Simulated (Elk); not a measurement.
**K: equation of state with PBE**

Crystal: K.

```
CELL_PARAMETERS angstrom
-2.69756 2.69756 2.69756
2.69756 -2.69756 2.69756
2.69756 2.69756 -2.69756
ATOMIC_POSITIONS crystal
K 0.00000 0.00000 0.00000
```

```yaml
Program: Elk 11.2.3 (patched build)
Task: equation of state
Functional: PBE
Potentials_or_basis: APW+lo converged
rgkmax: 10
k_mesh: 7 × 7 × 7
Occupations: fermi-dirac, width 0.05 eV
Spin: no spin polarisation
```

* Equilibrium volume: 73.63 Å³/atom (rough: see the caveat)
* Bulk modulus: 3.6 GPa (rough)

Energy against volume, from the lowest point:
| volume (Å³/atom) | energy (meV/atom) |
| --- | --- |
| 73.807 | 0.00 |
| 75.378 | 0.44 |
| 76.948 | 1.55 |
| 78.519 | 3.26 |
| 80.089 | 5.52 |
| 81.659 | 8.26 |
| 83.230 | 11.47 |

All runs of the series together: 2.2 min on 4 threads of Arm Neoverse V2, with other jobs on the host.

Caveat: the minimum lies near or beyond the end of the volumes run.
